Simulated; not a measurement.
Crystal: LaAs.

```
CELL_PARAMETERS angstrom
0.00000 3.07550 3.07550
3.07550 0.00000 3.07550
3.07550 3.07550 0.00000
ATOMIC_POSITIONS crystal
La 0.50000 0.50000 0.50000
As 0.00000 0.00000 0.00000
```

Program: an electronic-structure code. Alike in all runs: cell as given; k mesh 8 × 8 × 8. Hardware: 1 thread of Arm Neoverse V1, with other jobs on the host.

**Question.** Order these runs on this cell by their wall time, lowest first.
A. task single point; level LDA; potentials or basis built-in PAW; spin SOC, no magnetisation; cutoff (eV) 420; smearing cold 0.05 eV; other keys scf.occupations.method = cold; scf.occupations.width = 0.05
B. task electron localisation function; level PBE+D3(BJ)-ATM+U; potentials or basis SPMS NC; spin off; U La f U = 4.0 eV; cutoff (eV) 816; smearing fermi-dirac 0.05 eV; hubbard projectors all-electron-ortho-atomic; double counting fll (the default); other keys scf.occupations.method = fermi_dirac; scf.occupations.width = 0.05
C. task single point; level PBE; potentials or basis built-in PAW; spin off; cutoff (eV) 420; smearing fermi-dirac 0.05 eV

**Answer.** C (1.9 s), B (7.8 s), A (18 s).

Caveats: the magnetic or orbital state may not be the lowest (some runs); U without spin polarisation on a metal has little footing (some runs); the U is typed as a test and isn't derived for this compound (some runs).
